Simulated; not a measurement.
# Lattice dynamics at Γ of Al2O3 (Pnnm)

Perturbation theory with PBEsol on the PBEsol cell, ground state and force constants on a 4×2×6 mesh. Spin-unpolarised throughout; all numbers are computed.

Space group Pnnm (No. 58), orthorhombic; conventional cell a = 4.668 Å, b = 9.661 Å, c = 3.003 Å, 13.54 Å³ an atom. Al is surrounded by 4 O at 1.68–1.81 Å; O is surrounded by 3 Al at 1.80–1.81 Å; O is surrounded by 2 Al at 1.68 Å.

```xyz
10
Lattice="4.6679 0.0000 0.0000 0.0000 9.6607 0.0000 0.0000 0.0000 3.0028" Properties=species:S:1:pos:R:3 pbc="T T T"
Al    1.9886    3.1884    1.5014
Al    2.6793    6.4723    1.5014
Al   -0.3453    1.6420    0.0000
Al    5.0133    8.0187    0.0000
O     3.4875    2.1805    1.5014
O     0.0000    0.0000    0.0000
O     3.5144    7.0108    0.0000
O     1.1535    2.6498    0.0000
O     1.1804    7.4802    1.5014
O     2.3340    4.8303    1.5014
```

Optical modes without the longitudinal term:

| ω (cm⁻¹) | degeneracy | IR intensity, summed over the level ((D/Å)²/amu) |
| --- | --- | --- |
| 54 | 1 | 0.00 |
| 60 | 1 | 0.00 |
| 89 | 1 | 0.00 |
| 94 | 1 | 0.21 |
| 119 | 1 | 7.75 |
| 202 | 1 | 0.27 |
| 252 | 1 | 0.00 |
| 252 | 1 | 0.00 |
| 298 | 1 | 0.00 |
| 305 | 1 | 4.81 |
| 326 | 1 | 0.00 |
| 372 | 1 | 6.45 |
| 401 | 1 | 7.63 |
| 524 | 1 | 1.21 |
| 528 | 1 | 0.00 |
| 577 | 1 | 0.00 |
| 642 | 1 | 0.00 |
| 662 | 1 | 0.00 |
| 662 | 1 | 46.88 |
| 679 | 1 | 0.00 |
| 680 | 1 | 0.00 |
| 692 | 1 | 33.53 |
| 712 | 1 | 0.00 |
| 750 | 1 | 14.57 |
| 863 | 1 | 0.00 |
| 1066 | 1 | 32.85 |
| 1160 | 1 | 1.03 |

The zone-centre optical frequencies run from 54 to 1160 cm⁻¹, none imaginary (the rest of the zone wasn't tested). With the long-range field the highest mode reaches 1173 cm⁻¹. Of the real levels 12 are infrared active, the strongest at 662 cm⁻¹.

The electronic dielectric tensor ε∞ is 2.48, 2.56 and 2.66 along x, y and z. With the ions relaxed, ε⁰ is 5.5, 4.3 and 13.0 along x, y and z. Born charges, averaged over directions: Al +2.62, O -1.77 to -1.70 e.

For comparison, on the r2SCAN cell the mean ε∞ is 2.43 with r2SCAN (ground state on 4×2×8; least gap 4.12 eV in its run on 6×4×8 and the special points).

Cost: 7 timed runs behind this took 7.9 to 80 s of wall time each (median 42 s), on 4 threads of Arm Neoverse V2. For example: PBE band structure (10 atoms), 7.9 s; r2SCAN single point (10 atoms), 12 s; PBEsol relaxation (10 atoms), 39 s; PBE relaxation (10 atoms), 42 s; PBEsol phonon run, 66 s; r2SCAN relaxation (10 atoms), 67 s. Launch command: `dft run input.yaml --threads 4 --pin off --max-ram 6451MiB --backend cpu --events-out ev --progress --plain --runs-dir out`. This isn't a like-for-like benchmark. The hosts were shared with other jobs. The program was a development build.
